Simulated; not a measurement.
# NbRu (Pm-3m): further runs

One crystal, NbRu, is run at these levels: PBEsol; tasks: single point.

All numbers are computed with an electronic-structure code; they aren't measurements. Logs are shortened: lines on timing, memory, paths and dates and some standing lists are left out, and cuts for length are marked.

## Step 1: The crystal as given

Symmetry: Pm-3m, No. 221, cubic system. Conventional cell: a = 3.184 Å, b = 3.184 Å, c = 3.184 Å, α = 90.00°, β = 90.00°, γ = 90.00°. Ru (site symmetry m-3m) is surrounded by 8 Nb at 2.76 Å. Nb (site symmetry m-3m) is surrounded by 8 Ru at 2.76 Å.

## Step 2: Single point, PBEsol, 15.17 Å³/atom (volume scaled by 0.94)

The input, input.yaml:

```yaml
crystal:
  lattice:
    - [3.1190021702, 0.0, 0.0]
    - [0.0, 3.1190021702, 0.0]
    - [0.0, 0.0, 3.1190021702]
  atoms:
    - { symbol: Ru, position: [0.5, 0.5, 0.5] }
    - { symbol: Nb, position: [0.0, 0.0, 0.0] }
kpoints:
  mp_grid: { grid: [8, 8, 8] }
scf:
  occupations: { method: fermi_dirac, width: 0.05 }
hamiltonian:
  xc: pbesol
  pseudopotentials: { kind: all_electron, lapw: { basis_error: 0.0005 } }
output:
  forces: true
  stress: true
  eigenvalues: true
```

Potentials or basis: all-electron LAPW, scalar-relativistic.

Started as:

```console
dft run input.yaml --threads 1 --pin off --max-ram 3072MiB --backend cpu --events-out ev --progress --plain --runs-dir out
```

Output:

```text
Warning: RAYON_NUM_THREADS=1 ignored (pool sized by the plan → 1); use --threads N
LAPW: plane waves up to 8.531 Å⁻¹, error target 5.0e-4 eV per atom; small_component_spin mean_spin; Nb in spheres of 1.324 Å, 31 of its electrons in bands, Dirac shells []; Ru in spheres of 1.377 Å, 26 of its electrons in bands, Dirac shells [] (how accurate: hamiltonian.pseudopotentials.lapw.basis_error, Limitations)
Engine: dft, aarch64-unknown-linux-gnu
Pseudopotentials: kind: all_electron
Pseudopotential: Ru, LAPW, valence charge 26, lapw/all_electron/scalar/gaussian/Ru, Koelling and Harmon's equation, gaussian nucleus
Pseudopotential: Nb, LAPW, valence charge 31, lapw/all_electron/scalar/gaussian/Nb, Koelling and Harmon's equation, gaussian nucleus
Functional definition: PBEsol
  exchange = pbesol_x
  correlation = pbesol_c
Crystal: 2 atoms, lattice volume = 30.342 Å³
Basis set: ecut = 277.2929070875771 eV, 305 PW (Γ), exchange–correlation at level 2
Bands: 35, of which v1, the nominal top of the filled ones, is band 29 counted from 1 (28 counted from 0)
Symmetry: 48 space group operations
Space group: Pm-3m (ITA 221), of the structure as read, at distance tolerance 3.1e-5 Å
k-points: 35 of 512
Non-local potential: Ru, projectors of the file, none
Non-local potential: Nb, projectors of the file, none
Initial density: superposition of atomic densities (chi_scale 0.1, normalization cell, long waves kept (reshape's long-wave potential 0.00 eV rms))
Initial wavefunctions: plane waves of lowest kinetic energy (no species holds an atomic orbital)
Functional: x = pbesol(κ = 0.804, μ = 0.12345679012345678), c = pbesol(β = 0.046)
iter 1 solved again at ethr=1.31e-3 eV; its pass at ethr=1.00e-1 eV (dr2=7.48e-1 eV) is discarded
SCF iter   1: F=—  HF=-227123.351703 eV  |F-HF|=—  |Δ(HF+E_count)|=         —  Δρ=5.38e-2  dr2=7.49e-1  ethr=1.31e-3  ⟨swp⟩=2.1  Hψ=7541  notcnv=0
preconditioner: auto → Kerker (q_TF=auto, 3.031 Å⁻¹)  [metal: Δε(μ)=0.032 eV  Ē_g=7.874 eV  σ=0.050 eV  W_gap=0.15  n_scr=18 (ndim 8)  ℏωp=24.3 eV  f_vac=0.000  D(μ)=2.97/eV (n_scr^D=32)]
SCF iter   2: F=—  HF=-227122.517981 eV  |F-HF|=—  |Δ(HF+E_count)|=   8.34e-1  Δρ=5.13e-2  dr2=1.49e0  ethr=1.31e-3  ⟨swp⟩=2.1  Hψ=3774  notcnv=0
SCF iter   3: F=—  HF=-227122.669174 eV  |F-HF|=—  |Δ(HF+E_count)|=   1.51e-1  Δρ=4.85e-2  dr2=1.03e0  ethr=1.31e-3  ⟨swp⟩=2.1  Hψ=3354  notcnv=0
SCF iter   4: F=—  HF=-227122.217625 eV  |F-HF|=—  |Δ(HF+E_count)|=   4.52e-1  Δρ=1.59e-2  dr2=1.20e-1  ethr=1.31e-3  ⟨swp⟩=2.0  Hψ=3323  notcnv=0
iter 5 solved again at ethr=5.58e-6 eV; its pass at ethr=2.10e-4 eV (dr2=3.18e-3 eV) is discarded
SCF iter   5: F=—  HF=-227122.206089 eV  |F-HF|=—  |Δ(HF+E_count)|=         —  Δρ=3.85e-3  dr2=3.18e-3  ethr=5.58e-6  ⟨swp⟩=2.0  Hψ=6087  notcnv=0
the basis was enlarged: its passes take 368.0 KiB over the memory plan, 1 of 1 planned eigensolver slots
SCF iter   6: F=—  HF=-227122.205882 eV  |F-HF|=—  |Δ(HF+E_count)|=   2.07e-4  Δρ=1.57e-3  dr2=1.36e-3  ethr=5.58e-6  ⟨swp⟩=2.0  Hψ=3622  notcnv=0
SCF iter   7: F=—  HF=-227122.205786 eV  |F-HF|=—  |Δ(HF+E_count)|=   9.64e-5  Δρ=8.20e-4  dr2=3.94e-4  ethr=2.39e-6  ⟨swp⟩=2.0  Hψ=3622  notcnv=0
SCF iter   8: F=—  HF=-227122.205712 eV  |F-HF|=—  |Δ(HF+E_count)|=   7.37e-5  Δρ=7.71e-5  dr2=1.20e-6  ethr=6.91e-7  ⟨swp⟩=2.0  Hψ=3622  notcnv=0
SCF iter   9: F=—  HF=-227122.205711 eV  |F-HF|=—  |Δ(HF+E_count)|=   5.42e-7  Δρ=3.64e-5  dr2=6.67e-7  ethr=2.10e-9  ⟨swp⟩=2.0  Hψ=3622  notcnv=0
SCF iter  10: F=—  HF=-227122.205711 eV  |F-HF|=—  |Δ(HF+E_count)|=   8.87e-8  Δρ=2.55e-5  dr2=3.64e-7  ethr=1.17e-9  ⟨swp⟩=2.0  Hψ=3622  notcnv=0
SCF iter  11: F=-227122.205711 eV  HF=-227122.205711 eV  |F-HF|=1.05e-9  |Δ(HF+E_count)|=   5.82e-8  Δρ=3.79e-6  dr2=4.70e-9  ethr=6.38e-10  ⟨swp⟩=2.0  Hψ=3622  notcnv=0
SCF 1 converged in 11 iterations: F = -227122.205711 eV  dr2 = 4.70e-9
SCF converged after 11 iterations
Free energy (F): -227122.205711 eV
Harris-Foulkes:  -227122.205711 eV  (|F-HF|=1.05e-9)
Internal energy: -227122.176345 eV  (E = F + TS)
E sigma→0 (E₀):  -227122.191028 eV
Entropy (-TS):   -0.029367 eV (-14.683 meV/atom)
Fermi energy:    24.209821 eV
--- Per-component energies (eV) ---
  E_band       = -6934.122738
  E_kinetic    = 235613.163045
  E_xc         = -6761.954291
  E_electrostatic = -455973.385098  (all electrons and nuclei)
  E_smearing   = -0.029367  (= −TS)
  E_closure    = 0.000000  (closes the sum)
  E_atoms      = -227100.850426  (free atoms, spherical and without spin; not in F)
  Σ components = -227122.205711   (vs F -227122.205711, Δ=0.00e0)
  Basis errors (estimates in eV, not in F): energy 1.2e-4 per atom: plane waves 9.7e-5 (5.1e-5 summed), levels above the bands 1.1e-77, relativity 2.0e-8, radial functions 1.9e-5, core shells 4.4e-7; eigenvalues (radial functions only) 1.5e-6; not estimated: angular momenta, meshes, grids; target (lapw.basis_error) 5.0e-4; muffin-tin radii Nb 1.324 Å, Ru 1.377 Å
--- Forces (eV/Å), atoms counted from 1 ---
  atom   1  Ru    -0.00000000     0.00000000    -0.00000000
  atom   2  Nb    -0.00000000    -0.00000000     0.00000000
  max |Σ_I F_I| component: 1.28e-29 eV/Å
--- Stress (GPa, compression-positive) ---
        5.266983       0.000000       0.000000
        0.000000       5.266983      -0.000000
        0.000000      -0.000000       5.266983
  P = ⅓ Tr σ = 5.2670 GPa (52.670 kbar)
--- Band table (eV; the first three rows and the last of 35) ---
  k-point 0: bands = ["-411.0943", "-319.2325", "-319.2325", "-319.2325", "-245.7729", "-245.7729", "-245.7362", "-245.7362", "-245.7362", "-169.0980", "-169.0980", "-169.0913", "-169.0913", "-169.0913", "-48.9023", "-31.2003", "-18.9056", "-18.9056", "-18.9056", "-7.0933", "-7.0933", "-7.0933", "16.3633", "18.0408", "18.0408", "21.7466", "21.7466", "21.7466", "25.0791", "25.0791", "27.8891", "27.8891", "27.8891", "32.8679", "32.8679"]
  k-point 1: bands = ["-411.0943", "-319.2325", "-319.2325", "-319.2325", "-245.7729", "-245.7729", "-245.7362", "-245.7362", "-245.7362", "-169.0980", "-169.0980", "-169.0913", "-169.0913", "-169.0913", "-48.9009", "-31.1959", "-18.9211", "-18.9027", "-18.9027", "-7.1676", "-7.0927", "-7.0927", "16.7140", "18.2158", "18.3327", "21.7235", "21.7235", "21.8650", "24.6719", "25.2274", "27.0041", "27.0041", "27.6437", "31.9409", "34.1244"]
  k-point 2: bands = ["-411.0943", "-319.2325", "-319.2325", "-319.2325", "-245.7729", "-245.7729", "-245.7362", "-245.7362", "-245.7362", "-169.0980", "-169.0980", "-169.0913", "-169.0913", "-169.0913", "-48.8975", "-31.1852", "-18.9584", "-18.8958", "-18.8958", "-7.3436", "-7.0915", "-7.0915", "17.6675", "18.7265", "19.0686", "21.7074", "21.7074", "22.1901", "23.6448", "25.5339", "25.5339", "25.5622", "27.0254", "30.1327", "36.6867"]
  k-point 34: bands = ["-411.0943", "-319.2325", "-319.2325", "-319.2325", "-245.7729", "-245.7729", "-245.7362", "-245.7362", "-245.7362", "-169.0980", "-169.0980", "-169.0913", "-169.0913", "-169.0913", "-48.8749", "-31.0847", "-19.0039", "-19.0039", "-19.0039", "-7.4892", "-7.4892", "-7.4892", "20.5844", "20.5844", "20.5844", "21.1219", "21.1219", "21.1219", "24.0304", "24.0304", "27.8350", "27.8350", "31.5770", "34.4755", "34.4755"]
```

Wall time 16 s (1 thread of Arm Neoverse V2, shared host); peak memory 0.34 GiB.

Results:

- Free energy: -227122.2057 eV
- Pressure: 5.3 GPa
- Band gap on the k mesh: none (metal or under the smearing width)

## Step 3: Single point, PBEsol, 15.49 Å³/atom (volume scaled by 0.96)

input.yaml: that of step 2 with these lines changed.

```diff
@@ -2,5 +2,5 @@
   lattice:
-    - [3.1190021702, 0.0, 0.0]
-    - [0.0, 3.1190021702, 0.0]
-    - [0.0, 0.0, 3.1190021702]
+    - [3.1409676979, 0.0, 0.0]
+    - [0.0, 3.1409676979, 0.0]
+    - [0.0, 0.0, 3.1409676979]
   atoms:
```

Potentials or basis: all-electron LAPW, scalar-relativistic.

Started as:

```console
dft run input.yaml --threads 1 --pin off --max-ram 3072MiB --backend cpu --events-out ev --progress --plain --runs-dir out
```

It took 14 s on 1 thread of Arm Neoverse V2, shared host; peak memory 0.34 GiB.

The run converged. Its results:

* Free energy: -227122.2156 eV
* Pressure: -0.2 GPa
* Band gap on the k mesh: none (metal or under the smearing width)

## Step 4: Single point, PBEsol, 15.82 Å³/atom (volume scaled by 0.98)

input.yaml: that of step 3 with these lines changed.

```diff
@@ -2,5 +2,5 @@
   lattice:
-    - [3.1409676979, 0.0, 0.0]
-    - [0.0, 3.1409676979, 0.0]
-    - [0.0, 0.0, 3.1409676979]
+    - [3.1626302286, 0.0, 0.0]
+    - [0.0, 3.1626302286, 0.0]
+    - [0.0, 0.0, 3.1626302286]
   atoms:
```

Started as:

```console
dft run input.yaml --threads 1 --pin off --max-ram 3072MiB --backend cpu --events-out ev --progress --plain --runs-dir out
```

Wall time 14 s (1 thread of Arm Neoverse V2, shared host); peak memory 0.34 GiB.

It converged, with:

```yaml
Free_energy: -227122.2045 eV
Pressure: -5.2 GPa
Band_gap_on_the_k_mesh: none (metal or under the smearing width)
```

## Step 5: Single point, PBEsol, 16.14 Å³/atom

input.yaml: that of step 4 with these lines changed.

```diff
@@ -2,5 +2,5 @@
   lattice:
-    - [3.1626302286, 0.0, 0.0]
-    - [0.0, 3.1626302286, 0.0]
-    - [0.0, 0.0, 3.1626302286]
+    - [3.184, 0.0, 0.0]
+    - [0.0, 3.184, 0.0]
+    - [0.0, 0.0, 3.184]
   atoms:
```

Started as:

```console
dft run input.yaml --threads 1 --pin off --max-ram 3072MiB --backend cpu --events-out ev --progress --plain --runs-dir out
```

Wall time 15 s (1 thread of Arm Neoverse V2, shared host); peak memory 0.34 GiB.

Results (log left out):

| Property | Result |
| --- | --- |
| Free energy | -227122.1745 eV |
| Pressure | -9.6 GPa |
| Band gap on the k mesh | none (metal or under the smearing width) |

## Step 6: Single point, PBEsol, 16.46 Å³/atom (volume scaled by 1.02)

input.yaml: that of step 5 with these lines changed.

```diff
@@ -2,5 +2,5 @@
   lattice:
-    - [3.184, 0.0, 0.0]
-    - [0.0, 3.184, 0.0]
-    - [0.0, 0.0, 3.184]
+    - [3.2050867072, 0.0, 0.0]
+    - [0.0, 3.2050867072, 0.0]
+    - [0.0, 0.0, 3.2050867072]
   atoms:
```

Potentials or basis: all-electron LAPW, scalar-relativistic.

Started as:

```console
dft run input.yaml --threads 1 --pin off --max-ram 3072MiB --backend cpu --events-out ev --progress --plain --runs-dir out
```

It took 15 s on 1 thread of Arm Neoverse V2, shared host; peak memory 0.34 GiB.

Results (log left out):

```
Free energy            : -227122.1275 eV
Pressure               : -13.6 GPa
Band gap on the k mesh : none (metal or under the smearing width)
```

## Step 7: Single point, PBEsol, 16.79 Å³/atom (volume scaled by 1.04)

input.yaml: that of step 6 with these lines changed.

```diff
@@ -2,5 +2,5 @@
   lattice:
-    - [3.2050867072, 0.0, 0.0]
-    - [0.0, 3.2050867072, 0.0]
-    - [0.0, 0.0, 3.2050867072]
+    - [3.2258995418, 0.0, 0.0]
+    - [0.0, 3.2258995418, 0.0]
+    - [0.0, 0.0, 3.2258995418]
   atoms:
```

Started as:

```console
dft run input.yaml --threads 1 --pin off --max-ram 3072MiB --backend cpu --events-out ev --progress --plain --runs-dir out
```

It took 15 s on 1 thread of Arm Neoverse V2, shared host; peak memory 0.34 GiB.

Results (log left out):

```
Free energy            : -227122.0654 eV
Pressure               : -17.2 GPa
Band gap on the k mesh : none (metal or under the smearing width)
```

## Step 8: Single point, PBEsol, 17.11 Å³/atom (volume scaled by 1.06)

input.yaml: that of step 7 with these lines changed.

```diff
@@ -2,5 +2,5 @@
   lattice:
-    - [3.2258995418, 0.0, 0.0]
-    - [0.0, 3.2258995418, 0.0]
-    - [0.0, 0.0, 3.2258995418]
+    - [3.2464472266, 0.0, 0.0]
+    - [0.0, 3.2464472266, 0.0]
+    - [0.0, 0.0, 3.2464472266]
   atoms:
```

Started as:

```console
dft run input.yaml --threads 1 --pin off --max-ram 3072MiB --backend cpu --events-out ev --progress --plain --runs-dir out
```

Run time: 15 s. Hardware: 1 thread of Arm Neoverse V2, shared host; peak memory 0.34 GiB.

It converged, with:

| Item | Value |
| --- | --- |
| Free energy | -227121.9898 eV |
| Pressure | -20.3 GPa |
| Band gap on the k mesh | none (metal or under the smearing width) |
